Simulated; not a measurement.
# InTe (P1): convergence with scf convergence dr2 threshold

Aim: find how far scf convergence dr2 threshold must go before the results for InTe settle, at LDA. This setting moves, with any that are tied to it; all else stays.

Program: an electronic-structure code. These are calculated values, not measurements. Logs are shortened: lines on timing, memory, paths and dates and some standing lists are left out, and cuts for length are marked.

### 1 The cell of the first run

The typed cell holds 2 atoms: a = 4.356 Å, b = 4.356 Å, c = 4.356 Å, α = 60.00°, β = 60.00°, γ = 60.00°.

The cell isn't the ideal one: atoms moved at random, drawn with an rms of 0.05 Å.

### 2 With scf convergence dr2 threshold 0.01

Input file input.yaml:

```yaml
crystal:
  lattice:
    - [0.0, 3.08, 3.08]
    - [3.08, 0.0, 3.08]
    - [3.08, 3.08, 0.0]
  atoms:
    - { symbol: Te, position: [0.502391, 0.505638, 0.49263] }
    - { symbol: In, position: [0.000294, -0.012064, 0.005046] }
hamiltonian:
  xc: lda
  pseudopotentials: { kind: paw, level: accurate }
kpoints:
  mp_grid: { grid: [6, 6, 6] }
scf:
  occupations: { method: fermi_dirac, width: 0.05 }
  convergence: { dr2_threshold: 0.01 }
output:
  forces: true
  stress: true
  eigenvalues: true
```

Potentials or basis: built-in PAW earlier set.

Run with:

```
dft run input.yaml --threads 2 --pin off --max-ram 5632MiB --backend cpu --events-out ev --progress --plain --runs-dir out
```

It took 19 s on 2 threads of Arm Neoverse N1, shared host; peak memory 0.49 GiB.

What came out:

* Free energy: -15653.8237 eV
* Pressure: -1.3 GPa
* Largest force: 0.112 eV/Å
* Band gap on the k mesh: none (metal or under the smearing width)

### 3 With scf convergence dr2 threshold 0.001

Edit input.yaml of step 2 so:

```diff
@@ -15,3 +15,3 @@
   occupations: { method: fermi_dirac, width: 0.05 }
-  convergence: { dr2_threshold: 0.01 }
+  convergence: { dr2_threshold: 0.001 }
 output:
```

Potentials or basis: built-in PAW earlier set.

Run with:

```
dft run input.yaml --threads 2 --pin off --max-ram 5632MiB --backend cpu --events-out ev --progress --plain --runs-dir out
```

It took 20 s on 2 threads of Arm Neoverse N1, shared host; peak memory 0.49 GiB.

Results:

```
Free energy            : -15653.8242 eV
Pressure               : -1.3 GPa
Largest force          : 0.112 eV/Å
Band gap on the k mesh : none (metal or under the smearing width)
```

### 4 With scf convergence dr2 threshold 0.0001

Edit input.yaml of step 3 so:

```diff
@@ -15,3 +15,3 @@
   occupations: { method: fermi_dirac, width: 0.05 }
-  convergence: { dr2_threshold: 0.001 }
+  convergence: { dr2_threshold: 0.0001 }
 output:
```

Run with:

```
dft run input.yaml --threads 2 --pin off --max-ram 5632MiB --backend cpu --events-out ev --progress --plain --runs-dir out
```

It took 21 s on 2 threads of Arm Neoverse N1, shared host; peak memory 0.49 GiB.

What came out:

```
Free energy            : -15653.8243 eV
Pressure               : -1.3 GPa
Largest force          : 0.112 eV/Å
Band gap on the k mesh : none (metal or under the smearing width)
```

### 5 With scf convergence dr2 threshold 1e-05

Edit input.yaml of step 4 so:

```diff
@@ -15,3 +15,3 @@
   occupations: { method: fermi_dirac, width: 0.05 }
-  convergence: { dr2_threshold: 0.0001 }
+  convergence: { dr2_threshold: 1.0e-05 }
 output:
```

Run with:

```
dft run input.yaml --threads 2 --pin off --max-ram 5632MiB --backend cpu --events-out ev --progress --plain --runs-dir out
```

It took 21 s on 2 threads of Arm Neoverse N1, shared host; peak memory 0.49 GiB.

What came out:

```yaml
Free_energy: -15653.8243 eV
Pressure: -1.3 GPa
Largest_force: 0.112 eV/Å
Band_gap_on_the_k_mesh: none (metal or under the smearing width)
```

### 6 With scf convergence dr2 threshold 1e-06

Edit input.yaml of step 5 so:

```diff
@@ -15,3 +15,3 @@
   occupations: { method: fermi_dirac, width: 0.05 }
-  convergence: { dr2_threshold: 1.0e-05 }
+  convergence: { dr2_threshold: 1.0e-06 }
 output:
```

Potentials or basis: built-in PAW earlier set.

Run with:

```
dft run input.yaml --threads 2 --pin off --max-ram 5632MiB --backend cpu --events-out ev --progress --plain --runs-dir out
```

It took 21 s on 2 threads of Arm Neoverse N1, shared host; peak memory 0.49 GiB.

The run converged. Its results:

```yaml
Free_energy: -15653.8243 eV
Pressure: -1.3 GPa
Largest_force: 0.112 eV/Å
Band_gap_on_the_k_mesh: none (metal or under the smearing width)
```

### 7 With scf convergence dr2 threshold 1e-07

Edit input.yaml of step 6 so:

```diff
@@ -15,3 +15,3 @@
   occupations: { method: fermi_dirac, width: 0.05 }
-  convergence: { dr2_threshold: 1.0e-06 }
+  convergence: { dr2_threshold: 1.0e-07 }
 output:
```

Run with:

```
dft run input.yaml --threads 2 --pin off --max-ram 5632MiB --backend cpu --events-out ev --progress --plain --runs-dir out
```

Run time: 20 s. Hardware: 2 threads of Arm Neoverse N1, shared host; peak memory 0.49 GiB.

It converged, with:

* Free energy: -15653.8243 eV
* Pressure: -1.3 GPa
* Largest force: 0.112 eV/Å
* Band gap on the k mesh: none (metal or under the smearing width)

### 8 With scf convergence dr2 threshold 1e-09

Edit input.yaml of step 7 so:

```diff
@@ -15,3 +15,3 @@
   occupations: { method: fermi_dirac, width: 0.05 }
-  convergence: { dr2_threshold: 1.0e-07 }
+  convergence: { dr2_threshold: 1.0e-09 }
 output:
```

Run with:

```
dft run input.yaml --threads 2 --pin off --max-ram 5632MiB --backend cpu --events-out ev --progress --plain --runs-dir out
```

Wall time 21 s (2 threads of Arm Neoverse N1, shared host); peak memory 0.49 GiB.

It converged, with:

| Property | Result |
| --- | --- |
| Free energy | -15653.8243 eV |
| Pressure | -1.3 GPa |
| Largest force | 0.112 eV/Å |
| Band gap on the k mesh | none (metal or under the smearing width) |

### 9 With scf convergence dr2 threshold 1e-11

Edit input.yaml of step 8 so:

```diff
@@ -15,3 +15,3 @@
   occupations: { method: fermi_dirac, width: 0.05 }
-  convergence: { dr2_threshold: 1.0e-09 }
+  convergence: { dr2_threshold: 1.0e-11 }
 output:
```

Potentials or basis: built-in PAW earlier set.

Run with:

```
dft run input.yaml --threads 2 --pin off --max-ram 5632MiB --backend cpu --events-out ev --progress --plain --runs-dir out
```

Standard output:

```text
Warning: RAYON_NUM_THREADS=2 ignored (pool sized by the plan → 2); use --threads N
Engine: dft, aarch64-unknown-linux-gnu
Pseudopotentials: kind: paw, level: accurate
Pseudopotential: Te, paw, valence charge 16, recommended cutoff 430 eV (normal), Te.paw#accurate
Pseudopotential: In, paw, valence charge 21, recommended cutoff 620 eV (normal), In.paw#accurate
Functional definition: SPW92
  exchange = slater_x
  correlation = pw_c
Crystal: 2 atoms, lattice volume = 58.436 Å³
Basis set: ecut = 620 eV, 2085 PW (Γ)
Bands: 23, of which v1, the nominal top of the filled ones, is band 19 counted from 1 (18 counted from 0)
Symmetry: 1 space group operations
Space group: P1 (ITA 1), of the structure as read, at distance tolerance 3.9e-5 Å
k-points: 112 of 216 (time reversal used)
Non-local potential: Te, projectors of the file, l = 0: 3, l = 1: 3, l = 2: 3, l = 3: 2, l = 4: 1
Non-local potential: In, projectors of the file, l = 0: 3, l = 1: 3, l = 2: 3, l = 3: 2
PAW form: soft (Blöchl's): semilocal exchange-correlation on the pseudo side does not see the compensation charge
PAW frozen core: Te, regenerated for the run's functional, and the local potential with it (the file was generated under x = pbe(κ = 0.804, μ = 0.2195149727645171), c = pbe(β = 0.06672455060314922))
PAW frozen core: In, regenerated for the run's functional, and the local potential with it (the file was generated under x = pbe(κ = 0.804, μ = 0.2195149727645171), c = pbe(β = 0.06672455060314922))
PAW one-centre angular grid: Te, 590 points (default); XC on 64 Gauss nodes
PAW one-centre angular grid: In, 590 points (default); XC on 64 Gauss nodes
Initial density: superposition of atomic densities (chi_scale 0.1, normalization cell, long waves kept (reshape's long-wave potential 0.00 eV rms))
Initial wavefunctions: pseudopotential atomic-orbital guess
Functional: x = slater, c = lda
SCF iter   1: F=—  HF=-15653.902273 eV  |F-HF|=—  |Δ(HF+E_count)|=         —  Δρ=1.87e-2  dr2=2.01e-1  ethr=3.10e-3  ⟨swp⟩=5.2  Hψ=10830  notcnv=0
preconditioner: auto → none  [insulator: Δε(μ)=0.197 eV  Ē_g=14.470 eV  σ=0.050 eV  W_gap=0.55  n_scr=14 (ndim 8)  ℏωp=21.2 eV  f_vac=0.002  D(μ)=2.79/eV (n_scr^D=26)  ε∞_Penn≈3.1]
SCF iter   2: F=—  HF=-15653.832008 eV  |F-HF|=—  |Δ(HF+E_count)|=   7.03e-2  Δρ=6.31e-3  dr2=2.59e-2  ethr=5.43e-4  ⟨swp⟩=2.7  Hψ=5859  notcnv=0
SCF iter   3: F=—  HF=-15653.825021 eV  |F-HF|=—  |Δ(HF+E_count)|=   6.99e-3  Δρ=2.92e-3  dr2=4.12e-3  ethr=7.01e-5  ⟨swp⟩=2.0  Hψ=4096  notcnv=0
SCF iter   4: F=—  HF=-15653.824313 eV  |F-HF|=—  |Δ(HF+E_count)|=   7.08e-4  Δρ=8.02e-4  dr2=3.29e-4  ethr=1.11e-5  ⟨swp⟩=2.1  Hψ=4092  notcnv=0
SCF iter   5: F=—  HF=-15653.824297 eV  |F-HF|=—  |Δ(HF+E_count)|=   1.57e-5  Δρ=1.51e-4  dr2=9.48e-6  ethr=8.90e-7  ⟨swp⟩=2.0  Hψ=3867  notcnv=0
SCF iter   6: F=—  HF=-15653.824300 eV  |F-HF|=—  |Δ(HF+E_count)|=   2.83e-6  Δρ=2.86e-5  dr2=2.60e-7  ethr=2.56e-8  ⟨swp⟩=2.0  Hψ=4260  notcnv=0
SCF iter   7: F=—  HF=-15653.824300 eV  |F-HF|=—  |Δ(HF+E_count)|=   2.63e-7  Δρ=2.14e-6  dr2=1.49e-9  ethr=7.02e-10  ⟨swp⟩=2.6  Hψ=4713  notcnv=0
SCF iter   8: F=—  HF=-15653.824300 eV  |F-HF|=—  |Δ(HF+E_count)|=  4.82e-10  Δρ=5.02e-7  dr2=9.29e-11  ethr=4.02e-12  ⟨swp⟩=2.0  Hψ=4343  notcnv=0
SCF iter   9: F=-15653.824300 eV  HF=-15653.824300 eV  |F-HF|=3.64e-12  |Δ(HF+E_count)|=  2.91e-11  Δρ=1.00e-7  dr2=2.25e-12  ethr=1.00e-12  ⟨swp⟩=6.1  Hψ=11622  notcnv=0
SCF 1 converged in 9 iterations: F = -15653.824300 eV  dr2 = 2.25e-12
SCF converged after 9 iterations
Free energy (F): -15653.824300 eV
Harris-Foulkes:  -15653.824300 eV  (|F-HF|=3.64e-12)
Internal energy: -15653.804193 eV  (E = F + TS)
E sigma→0 (E₀):  -15653.814246 eV
Entropy (-TS):   -0.020108 eV (-10.054 meV/atom)
Fermi energy:    10.227465 eV
--- Per-component energies (eV) ---
  E_band       = -848.982048
  E_kinetic    = 673.231304
  E_local      = -7525.336238  (includes V_loc(G=0)·N_el)
  E_nonlocal   = 2061.870997
  E_hartree    = 2766.756058
  E_xc         = -970.742982
  E_vxc        = -327.842240  (∫ρ·V_xc dr)
  E_paw        = -8070.939212  (= ΣΔE_a, less E_core_relax)
  E_vpaw       = -1264.417946  (= ΣTr[D̂ρ^β], less what the cores' own moments, if any, meet on the grid)
  E_core_relax = -0.000362  (the energy of the cores' relaxation)
  E_aug_tail   = -0.000045  (compensation charges beyond the density's cutoff)
  E_ewald      = -4590.130648
  E_core_change = 1.486937  (= ΣΔE_core)
  E_smearing   = -0.020108  (= −TS)
  E_closure    = -0.000000  (closes the sum)
  Σ components = -15653.824300   (vs F -15653.824300, Δ=0.00e0)
--- Forces (eV/Å), atoms counted from 1 ---
  atom   1  Te    -0.02526585     0.04966258    -0.09766031
  atom   2  In     0.02526594    -0.04966274     0.09766063
  max |Σ_I F_I| component: 3.23e-7 eV/Å
--- Stress (GPa, compression-positive) ---
       -1.427546      -0.002570       0.004768
       -0.002570      -1.382189      -0.009221
        0.004768      -0.009221      -1.216540
  P = ⅓ Tr σ = -1.3421 GPa (-13.421 kbar)
--- Band table (eV; the first three rows and the last of 112) ---
  k-point 0: bands = ["-104.7893", "-63.3658", "-63.3657", "-63.3653", "-26.4876", "-26.4870", "-26.4828", "-26.4827", "-26.4823", "-4.1573", "-4.1562", "-4.1310", "-4.1310", "-4.1307", "-2.2440", "8.0302", "8.8160", "8.8234", "8.8287", "15.5679", "15.5952", "15.6717", "16.0749"]
  k-point 1: bands = ["-104.7893", "-63.3658", "-63.3657", "-63.3653", "-26.4875", "-26.4869", "-26.4826", "-26.4825", "-26.4821", "-4.1652", "-4.1641", "-4.1311", "-4.1248", "-4.1246", "-2.0192", "6.1739", "8.8553", "8.8656", "10.3483", "14.2381", "14.3840", "14.4049", "16.1224"]
  k-point 2: bands = ["-104.7893", "-63.3658", "-63.3657", "-63.3654", "-26.4874", "-26.4868", "-26.4823", "-26.4820", "-26.4817", "-4.1829", "-4.1815", "-4.1324", "-4.1103", "-4.1103", "-1.4585", "4.2641", "8.9807", "8.9917", "11.2696", "12.9505", "12.9636", "12.9808", "17.2105"]
  k-point 111: bands = ["-104.7893", "-63.3658", "-63.3657", "-63.3654", "-26.4873", "-26.4867", "-26.4822", "-26.4818", "-26.4814", "-4.1926", "-4.1903", "-4.1332", "-4.1028", "-4.1028", "-1.0783", "3.4036", "9.0777", "9.0862", "11.4996", "12.3695", "12.3846", "12.4829", "19.0630"]
```

Wall time 24 s (2 threads of Arm Neoverse N1, shared host); peak memory 0.49 GiB.

Results:

| Quantity | Value |
| --- | --- |
| Free energy | -15653.8243 eV |
| Pressure | -1.3 GPa |
| Largest force | 0.112 eV/Å |
| Band gap on the k mesh | none (metal or under the smearing width) |

### 10 The series at a glance

```
scf convergence dr2 threshold  energy less the tightest run, at zero smearing (meV/atom)  SCF cycles  CPU time (s)  peak memory (GiB)
                         0.01                                                       0.30           3            38               0.49
                        0.001                                                       0.03           4            39               0.49
                       0.0001                                                       0.00           5            41               0.49
                        1e-05                                                       0.00           5            41               0.49
                        1e-06                                                       0.00           6            41               0.49
                        1e-07                                                       0.00           7            40               0.49
                        1e-09                                                       0.00           8            42               0.49
                        1e-11                                                       0.00           9            47               0.49
```

Against the tightest run, the energy stays within 1 meV/atom from 0.01 on. The tightest run that finished is the yardstick and may itself not be fully converged.

Caveats: the PAW data sets come from PBE, with cores solved anew for the run's functional, which leaves a small shift of forces and pressure.
